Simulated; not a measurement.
Crystal: CrN.

```
Cr N
1.0
     0.00000    2.19986    2.19986
     2.19986    0.00000    2.19986
     2.19986    2.19986    0.00000
Cr N
1 1
Direct
  0.75000 0.75000 0.75000
  0.00000 0.00000 0.00000
```

The cell comes from a database or a generator and needn't be the stable form of this composition.

Below is the output of the program for this cell. Logs are shortened: lines on timing, memory, paths and dates and some standing lists are left out, and cuts for length are marked.

```text
Warning: RAYON_NUM_THREADS=2 ignored (pool sized by the plan → 2); use --threads N
Engine: dft, x86_64-unknown-linux-gnu
Pseudopotentials: kind: paw
Pseudopotential: Cr, paw, valence charge 14, recommended cutoff 420 eV (normal), Cr.paw
Pseudopotential: N, paw, valence charge 5, recommended cutoff 420 eV (normal), N.paw
Functional definition: PBEsol
  exchange = pbesol_x
  correlation = pbesol_c
Crystal: 2 atoms, lattice volume = 21.292 Å³
Basis set: ecut = 420 eV, 411 PW (Γ), exchange–correlation on 48×48×48 points (8 copies of the dense FFT grid, shifted against one another)
Bands: 16, of which v1, the nominal top of the filled ones, is band 10 counted from 1 (9 counted from 0)
Symmetry: 24 space group operations
Space group: F-43m (ITA 216), of the structure as read, at distance tolerance 2.8e-5 Å
Magnetic group: BNS 216.74 (UNI 1576), of the structure as read, at distance tolerance 2.8e-5 Å
k-points: 47 of 1000 (time reversal used)
Non-local potential: Cr, projectors of the file, l = 0: 3, l = 1: 2, l = 2: 3, l = 3: 1
Non-local potential: N, projectors of the file, l = 0: 2, l = 1: 2, l = 2: 1
PAW form: soft (Blöchl's): semilocal exchange-correlation on the pseudo side does not see the compensation charge
PAW frozen core: Cr, regenerated for the run's functional, and the local potential with it (the file was generated under x = pbe(κ = 0.804, μ = 0.2195149727645171), c = pbe(β = 0.06672455060314922))
PAW frozen core: N, regenerated for the run's functional, and the local potential with it (the file was generated under x = pbe(κ = 0.804, μ = 0.2195149727645171), c = pbe(β = 0.06672455060314922))
PAW one-centre angular grid: Cr, 590 points (default); XC on 64 Gauss nodes
PAW one-centre angular grid: N, 110 points (default); XC on 64 Gauss nodes
Initial density: superposition of atomic densities (chi_scale 0.1, normalization cell, long waves kept (reshape's long-wave potential 0.00 eV rms))
Starting moments: Σ|m| = 4.5 μB on 1 of 2 sites
Initial wavefunctions: pseudopotential atomic-orbital guess
Functional: x = pbesol(κ = 0.804, μ = 0.12345679012345678), c = pbesol(β = 0.046)
SCF iter   1: F=—  HF=-3730.975407 eV  |F-HF|=—  |Δ(HF+E_count)|=         —  Δρ=1.94e-1 (↑1.94e-1 ↓9.82e-2)  dr2=5.00e0  dr2_m=3.54e0  M=2.025 μB ∫|m|=2.143 μB  β_m=0.30  ethr=3.10e-3  ⟨swp⟩=3.8  Hψ=6307  notcnv=0
Mixer restart at iter 1: flushing history
preconditioner: auto → none  [metal: Δε(μ)=0.051 eV  Ē_g=12.871 eV  σ=0.050 eV  W_gap=0.24  n_scr=8 (ndim 8)  ℏωp=26.7 eV  f_vac=0.000  D(μ)=1.55/eV (n_scr^D=14)  sad-step TF]
[... 12 lines left out ...]
SCF 1 converged in 12 iterations: F = -3728.750750 eV  dr2 = 1.53e-11
  greatest PAW one-centre occupation: 1.000 electrons in one spin orbital (limit 2), on the Cr atom at site 0 (counted from 0), in its partial waves of l = 0
SCF converged after 12 iterations
Magnetization: 1.8711 μB (10.4356 up, 8.5644 down)
Absolute magnetization: 2.0759 μB (∫|ρ↑−ρ↓|, with the PAW one-centre terms)
Spin contamination: 0.0315 ħ² per cell (⟨S²⟩ above its minimum at these occupations)
Per-site moments (μB) at R_I (Å): [(1.5670779608068979, 0.7858674050881566), (-0.09044888909929474, 0.7858674050881566)]
Free energy (F): -3728.750750 eV
Harris-Foulkes:  -3728.750750 eV  (|F-HF|=1.23e-11)
Internal energy: -3728.740063 eV  (E = F + TS)
E sigma→0 (E₀):  -3728.745406 eV
Entropy (-TS):   -0.010687 eV (-5.343 meV/atom)
Fermi energy:    13.592924 eV
--- Per-component energies (eV) ---
  E_band       = -210.262359
  E_kinetic    = 470.915087
  E_local      = -1698.496690  (includes V_loc(G=0)·N_el)
  E_nonlocal   = 127.486732
  E_hartree    = 700.151638
  E_xc         = -196.929328
  E_vxc        = -252.001862  (∫ρ·V_xc dr)
  E_paw        = -1290.213603  (= ΣΔE_a)
  E_vpaw       = -258.469255  (= ΣTr[D̂ρ^β])
  E_aug_tail   = 0.000446  (compensation charges beyond the density's cutoff)
  E_ewald      = -1841.842444
  E_core_change = 0.188098  (= ΣΔE_core)
  E_smearing   = -0.010687  (= −TS)
  E_closure    = -0.000000  (closes the sum)
  Σ components = -3728.750750   (vs F -3728.750750, Δ=0.00e0)
--- Forces (eV/Å), atoms counted from 1 ---
  atom   1  Cr     0.00000000    -0.00000000    -0.00000000
  atom   2  N     -0.00000000     0.00000000    -0.00000000
  max |Σ_I F_I| component: 2.41e-16 eV/Å
--- Stress (GPa, compression-positive) ---
       -9.552591      -0.000000       0.000000
        0.000000      -9.552591      -0.000000
        0.000000      -0.000000      -9.552591
  P = ⅓ Tr σ = -9.5526 GPa (-95.526 kbar)
--- Band table (eV; the first three rows and the last of 94) ---
  k-point 0 ↑: bands = ["-59.1825", "-30.5942", "-30.5942", "-30.5942", "-2.8961", "7.9122", "7.9122", "7.9122", "12.2310", "12.2310", "16.1077", "17.6978", "17.6978", "17.6978", "28.5263", "28.5263"]
  k-point 1 ↑: bands = ["-59.1808", "-30.6095", "-30.5964", "-30.5964", "-2.7743", "7.7400", "7.9749", "7.9749", "12.1984", "12.1984", "16.4134", "17.5032", "17.6070", "17.6070", "27.3830", "28.6969"]
  k-point 2 ↑: bands = ["-59.1764", "-30.6495", "-30.6022", "-30.6022", "-2.4489", "7.3885", "8.1265", "8.1265", "12.1679", "12.1679", "16.0598", "17.3213", "17.3213", "18.0977", "25.4408", "28.9259"]
  k-point 46 ↓: bands = ["-57.1713", "-28.7865", "-28.7377", "-28.7076", "-1.1798", "7.5385", "9.0232", "9.7907", "12.2051", "14.0392", "15.3947", "15.7365", "16.9575", "23.0010", "25.3794", "27.7520"]
```

What input gives this log?

Single point with PBEsol, collinear spin, ferromagnetic start. The files as run (others can give the same):

input.yaml
```yaml
crystal:
  lattice:
    - [0.0, 2.19985822, 2.19985822]
    - [2.19985822, 0.0, 2.19985822]
    - [2.19985822, 2.19985822, 0.0]
  atoms:
    - { symbol: Cr, position: [0.75, 0.75, 0.75], spin: 4.5 }
    - { symbol: "N", position: [0.0, 0.0, 0.0] }
hamiltonian:
  xc: pbesol
  pseudopotentials: { kind: paw }
magnetization:
  spin_polarized: true
kpoints:
  mp_grid: { grid: [10, 10, 10] }
scf:
  occupations: { method: fermi_dirac, width: 0.05 }
output:
  forces: true
  stress: true
  eigenvalues: true
```

Potentials or basis: built-in PAW.
Command:
```console
$ dft run input.yaml --threads 2 --pin off --max-ram 5632MiB --backend cpu --events-out ev --progress --plain --runs-dir out
```

Caveat: the pressure holds a Pulay correction of +0.5 GPa for the finite cutoff; a cell with one magnetic atom can't hold antiferromagnetic order, which such compounds often take; the PAW data sets come from PBE, with cores solved anew for the run's functional, which leaves a small shift of forces and pressure.

The PBEsol single point behind this (2 atoms in its input) took 2.4 s (wall time) on 2 threads of AMD EPYC 7R43 (Zen 3), with a peak memory of 0.36 GiB. The host was shared, and the program was a development build.
